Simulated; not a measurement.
# Ti5Al2C3: tests of the settings, part 2 of 2

Aim, for Ti5Al2C3: make a base run at the listed cell, then make a cell with atoms moved and axes strained at random, then see how the plane-wave cutoff on the displaced cell moves the results.

DFT PBE, scalar-relativistic, plane waves, PAW. Earlier steps stand in the parts before.

## Step 6: Plane-wave cutoff on the displaced cell: 250 eV

The input, input.yaml:

```yaml
crystal:
  lattice:
    - [1.4550139646, 0.912850495, 16.304428796]
    - [-1.5897747995, 0.8864538016, 16.3186508648]
    - [-0.0902406245, -1.7915842942, 16.3111172343]
  atoms:
    - { symbol: Ti, position: [0.5002321484, 0.480165153, 0.5265810867] }
    - { symbol: Ti, position: [0.7791409934, 0.7948524289, 0.7783205136] }
    - { symbol: Ti, position: [0.6835407411, 0.6951826627, 0.6911569219] }
    - { symbol: Ti, position: [0.3114689155, 0.2997078662, 0.3137423343] }
    - { symbol: Ti, position: [0.2313869438, 0.2085386062, 0.2059766869] }
    - { symbol: Al, position: [0.5868367347, 0.6041994935, 0.6025040311] }
    - { symbol: Al, position: [0.4277192166, 0.3926873942, 0.3897303605] }
    - { symbol: C, position: [0.8670097721, 0.8401828461, 0.8668220523] }
    - { symbol: C, position: [0.1540748685, 0.1222060645, 0.1369730737] }
    - { symbol: C, position: [0.0017755589, 0.0044494509, -0.0066066448] }
basis:
  ecutwfc: 250
kpoints:
  mp_grid: { grid: [10, 10, 10] }
hamiltonian:
  xc: pbe
scf:
  occupations: { method: gaussian, width: 0.1 }
output:
  forces: true
  stress: true
  eigenvalues: true
```

On the command line:

```sh
$ dft run input.yaml --threads 2 --pin off --max-ram 5120MiB --backend cpu --events-out ev --progress --plain --runs-dir out
```

Log, cut to the lines that bear on the results:

```text
Warning: basis.ecutwfc = 250 eV is below the records' recommended 420 eV, and the density's cutoff is lower with it unless basis.ecutrho_ratio is high enough to keep the records' density cutoff: compare with a run at a higher cutoff
Warning: RAYON_NUM_THREADS=2 ignored (pool sized by the plan → 2); use --threads N
[...]
Pseudopotentials: kind: paw
Pseudopotential: Ti, paw, valence charge 12, recommended cutoff 420 eV (normal), Ti.paw
Pseudopotential: Al, paw, valence charge 3, recommended cutoff 420 eV (normal), Al.paw
Pseudopotential: C, paw, valence charge 4, recommended cutoff 420 eV (normal), C.paw
Functional definition: PBE
[...]
Crystal: 10 atoms, lattice volume = 133.647 Å³
Basis set: ecut = 250 eV, 1157 PW (Γ), FFT grids on a1−a2, a2−a3, a1, exchange–correlation on 32×32×180 points (8 copies of the dense FFT grid, shifted against one another)
Bands: 49, of which v1, the nominal top of the filled ones, is band 39 counted from 1 (38 counted from 0)
Symmetry: 1 space group operations
[...]
SCF iter   8: F=-14326.294160 eV  HF=-14326.294160 eV  |F-HF|=2.47e-8  |Δ(HF+E_count)|=   2.40e-8  Δρ=1.75e-6  dr2=2.62e-8  ethr=1.28e-10  ⟨swp⟩=10.6  Hψ=88272  notcnv=0
[...]
SCF converged after 8 iterations
Free energy (F): -14326.294160 eV
[...]
E sigma→0 (E₀):  -14326.286384 eV
Entropy (-TS):   -0.015553 eV (-1.555 meV/atom)
Fermi energy:    11.803351 eV
[...]
--- Forces (eV/Å), atoms counted from 1 ---
  atom   1  Ti    -0.01290736     0.63561240    -2.21457050
  atom   2  Ti     0.61940444    -0.07672852     0.66082747
  atom   3  Ti     0.24862941     0.10399174    -0.88277458
  atom   4  Ti    -0.26226366     0.24278110     1.78648662
  atom   5  Ti     0.03319576    -0.38164831     0.10669554
  atom   6  Al     0.15514684    -0.02285262    -1.16634764
  atom   7  Al    -0.19475155    -0.02253970    -0.01740117
  atom   8  C     -0.07685247    -0.04029949     1.45853688
[...]
--- Stress (GPa, compression-positive) ---
        0.207736      -2.035169       0.908960
       -2.035169      -4.446276      -0.660352
        0.908960      -0.660352      -3.522836
  P = ⅓ Tr σ = -2.5871 GPa (-25.871 kbar)
--- Band table (eV; the first three rows and the last of 504) ---
[...]
```

Run time: 2.6 min. Hardware: 2 threads of Arm Neoverse N1, shared host; peak memory 1.3 GiB.

This run gives -1432.6286 eV/atom at zero smearing, pressure -2.59 GPa, largest force 2.304 eV/Å and no gap on the mesh. The log warns that the cutoff lies under the recommended one.

## Step 7: Plane-wave cutoff on the displaced cell set to 300 eV

Edit input.yaml of step 6 so:

```diff
@@ -17,3 +17,3 @@
 basis:
-  ecutwfc: 250
+  ecutwfc: 300
 kpoints:
```

On the command line:

```sh
$ dft run input.yaml --threads 2 --pin off --max-ram 5120MiB --backend cpu --events-out ev --progress --plain --runs-dir out
```

Log, cut to the lines that bear on the results:

```text
Warning: basis.ecutwfc = 300 eV is below the records' recommended 420 eV, and the density's cutoff is lower with it unless basis.ecutrho_ratio is high enough to keep the records' density cutoff: compare with a run at a higher cutoff
Warning: RAYON_NUM_THREADS=2 ignored (pool sized by the plan → 2); use --threads N
[...]
[... 5 set-up lines as earlier in the session ...]
[...]
Crystal: 10 atoms, lattice volume = 133.647 Å³
Basis set: ecut = 300 eV, 1613 PW (Γ), FFT grids on a1−a2, a2−a3, a1, exchange–correlation on 36×36×192 points (8 copies of the dense FFT grid, shifted against one another)
Bands: 49, of which v1, the nominal top of the filled ones, is band 39 counted from 1 (38 counted from 0)
[... 1 set-up line as earlier in the session ...]
[...]
SCF iter   8: F=-14332.043382 eV  HF=-14332.043382 eV  |F-HF|=5.02e-8  |Δ(HF+E_count)|=   3.33e-8  Δρ=2.47e-6  dr2=5.41e-8  ethr=1.28e-10  ⟨swp⟩=8.7  Hψ=99362  notcnv=0
[...]
SCF converged after 8 iterations
Free energy (F): -14332.043382 eV
[...]
E sigma→0 (E₀):  -14332.035636 eV
Entropy (-TS):   -0.015492 eV (-1.549 meV/atom)
Fermi energy:    11.796641 eV
[...]
--- Forces (eV/Å), atoms counted from 1 ---
  atom   1  Ti    -0.03381575     0.77699977    -2.73289429
  atom   2  Ti     0.64176593    -0.08354506     0.14071593
  atom   3  Ti     0.27396416     0.17473531    -0.40646562
  atom   4  Ti    -0.30654720     0.24861499     1.39398085
  atom   5  Ti     0.10867967    -0.49600947     0.46248991
  atom   6  Al     0.14881492    -0.02840539    -1.07425839
  atom   7  Al    -0.18466964    -0.01947261    -0.03927803
  atom   8  C     -0.10246506    -0.02100719     1.53920859
[...]
--- Stress (GPa, compression-positive) ---
        3.573257      -2.113681       0.984001
       -2.113681      -1.919459      -0.805618
        0.984001      -0.805618      -1.593890
  P = ⅓ Tr σ = 0.0200 GPa (0.200 kbar)
--- Band table (eV; the first three rows and the last of 504) ---
[...]
```

Wall time 3.3 min (2 threads of Arm Neoverse N1, shared host); peak memory 1.5 GiB.

Result: -1433.2036 eV/atom at zero smearing, pressure 0.02 GPa, largest force 2.841 eV/Å and no gap on the mesh. The log warns that the cutoff lies under the recommended one.

## Step 8: Plane-wave cutoff on the displaced cell set to 350 eV

Edit input.yaml of step 7 so:

```diff
@@ -17,3 +17,3 @@
 basis:
-  ecutwfc: 300
+  ecutwfc: 350
 kpoints:
```

On the command line:

```sh
$ dft run input.yaml --threads 2 --pin off --max-ram 5120MiB --backend cpu --events-out ev --progress --plain --runs-dir out
```

Log, cut to the lines that bear on the results:

```text
Warning: basis.ecutwfc = 350 eV is below the records' recommended 420 eV, and the density's cutoff is lower with it unless basis.ecutrho_ratio is high enough to keep the records' density cutoff: compare with a run at a higher cutoff
Warning: RAYON_NUM_THREADS=2 ignored (pool sized by the plan → 2); use --threads N
[...]
[... 5 set-up lines as earlier in the session ...]
[...]
Crystal: 10 atoms, lattice volume = 133.647 Å³
Basis set: ecut = 350 eV, 2003 PW (Γ), FFT grids on a1−a2, a2−a3, a1, exchange–correlation on 40×40×216 points (8 copies of the dense FFT grid, shifted against one another)
Bands: 49, of which v1, the nominal top of the filled ones, is band 39 counted from 1 (38 counted from 0)
[... 1 set-up line as earlier in the session ...]
[...]
SCF iter   8: F=-14333.064388 eV  HF=-14333.064388 eV  |F-HF|=3.51e-8  |Δ(HF+E_count)|=   1.74e-8  Δρ=1.89e-6  dr2=3.77e-8  ethr=1.28e-10  ⟨swp⟩=9.6  Hψ=89988  notcnv=0
[...]
SCF converged after 8 iterations
Free energy (F): -14333.064388 eV
[...]
E sigma→0 (E₀):  -14333.056666 eV
Entropy (-TS):   -0.015443 eV (-1.544 meV/atom)
Fermi energy:    11.796342 eV
[...]
--- Forces (eV/Å), atoms counted from 1 ---
  atom   1  Ti    -0.05009636     0.78483580    -2.77103504
  atom   2  Ti     0.67049917    -0.08036161     0.18493164
  atom   3  Ti     0.27771188     0.17741681    -0.47462254
  atom   4  Ti    -0.30988961     0.25528908     1.45612814
  atom   5  Ti     0.11480177    -0.50531497     0.40905048
  atom   6  Al     0.14574978    -0.02568532    -1.05542891
  atom   7  Al    -0.17758767    -0.01970008    -0.04089940
  atom   8  C     -0.10648415    -0.02787345     1.55484580
[...]
--- Stress (GPa, compression-positive) ---
        3.055497      -2.106081       0.966921
       -2.106081      -2.607125      -0.850582
        0.966921      -0.850582      -1.892576
  P = ⅓ Tr σ = -0.4814 GPa (-4.814 kbar)
--- Band table (eV; the first three rows and the last of 504) ---
[...]
```

Run time: 3.7 min. Hardware: 2 threads of Arm Neoverse N1, shared host; peak memory 1.8 GiB.

This run gives -1433.3057 eV/atom at zero smearing, pressure -0.48 GPa, largest force 2.880 eV/Å and no gap on the mesh. The log warns that the cutoff lies under the recommended one.

## Step 9: Plane-wave cutoff on the displaced cell set to 600 eV

Edit input.yaml of step 8 so:

```diff
@@ -17,3 +17,3 @@
 basis:
-  ecutwfc: 350
+  ecutwfc: 600
 kpoints:
```

On the command line:

```sh
$ dft run input.yaml --threads 2 --pin off --max-ram 5120MiB --backend cpu --events-out ev --progress --plain --runs-dir out
```

Log, cut to the lines that bear on the results:

```text
Warning: RAYON_NUM_THREADS=2 ignored (pool sized by the plan → 2); use --threads N
[...]
[... 5 set-up lines as earlier in the session ...]
[...]
Crystal: 10 atoms, lattice volume = 133.647 Å³
Basis set: ecut = 600 eV, 4427 PW (Γ), FFT grids on a1−a2, a2−a3, a1, exchange–correlation on 50×50×270 points (8 copies of the dense FFT grid, shifted against one another)
Bands: 49, of which v1, the nominal top of the filled ones, is band 39 counted from 1 (38 counted from 0)
[... 2 set-up lines as earlier in the session ...]
k-points: 504 of 1000 (time reversal used)
[...]
SCF converged after 8 iterations
Free energy (F): -14333.224837 eV
[...]
E sigma→0 (E₀):  -14333.217121 eV
Entropy (-TS):   -0.015432 eV (-1.543 meV/atom)
Fermi energy:    11.795977 eV
[...]
--- Forces (eV/Å), atoms counted from 1 ---
  atom   1  Ti    -0.05064779     0.78179057    -2.75381346
  atom   2  Ti     0.67280449    -0.08003949     0.19498058
  atom   3  Ti     0.27863692     0.17699786    -0.48911476
  atom   4  Ti    -0.30980345     0.25515935     1.47304861
  atom   5  Ti     0.11358038    -0.50311696     0.39821036
  atom   6  Al     0.14683660    -0.02567622    -1.06099013
  atom   7  Al    -0.17993981    -0.02011871    -0.04021096
  atom   8  C     -0.10615592    -0.02926321     1.55680563
[...]
--- Stress (GPa, compression-positive) ---
        2.922231      -2.106838       0.964365
       -2.106838      -2.737447      -0.854581
        0.964365      -0.854581      -1.983681
  P = ⅓ Tr σ = -0.5996 GPa (-5.996 kbar)
--- Band table (eV; the first three rows and the last of 504) ---
[...]
```

Run time: 6.8 min. Hardware: 2 threads of Arm Neoverse N1, shared host; peak memory 3.3 GiB.

Result: -1433.3217 eV/atom at zero smearing, pressure -0.60 GPa, largest force 2.863 eV/Å and no gap on the mesh.

## Step 10: The sweep of the plane-wave cutoff on the displaced cell side by side

Energies are per atom, extrapolated to zero smearing, and count from the run at 600 eV. Pressure is positive in compression and holds a correction for the finite cutoff (Pulay stress).

| cutoff (eV) | ΔE (meV/atom) | pressure (GPa) | largest change of a force component (eV/Å) | plane waves at Γ | SCF cycles | CPU time |
| --- | --- | --- | --- | --- | --- | --- |
| 200 | 3055 | -0.21 | 0.413 | 889 | 9 | 4.3 min |
| 250 | 693 | -2.59 | 0.568 | 1157 | 8 | 5.1 min |
| 300 | 118 | 0.02 | 0.083 | 1613 | 8 | 6.6 min |
| 350 | 16.0 | -0.48 | 0.017 | 2003 | 8 | 7.3 min |
| 420 | 1.73 | -0.58 | 0.001 | 2601 | 8 | 8.4 min |
| 600 | 0.00 | -0.60 | 0.000 | 4427 | 8 | 14 min |

CPU times come from a shared host, so they are rough.

## Step 11: What came out

This closing draws on all 2 parts.

```
                                                                        quantity                                                          value
                                                                        base run  pressure 0.4 GPa, largest force 0.17 eV/Å, no gap on the mesh
                                                                  displaced cell                          pressure -0.6 GPa, no gap on the mesh
plane-wave cutoff on the displaced cell: within 10 and 1 meV/atom of 600 eV from                                     420 eV; none of the others
```

What this shows: The last step in the plane-wave cutoff on the displaced cell still changes the energy by 1.73 meV/atom: the series is not settled to 1 meV/atom. Much of this error cancels in differences between similar cells. The pressure is off by up to 2.0 GPa. Forces stay within 0.01 eV/Å of the reference from 420 eV on. The settings are coarse, so take the values as rough.
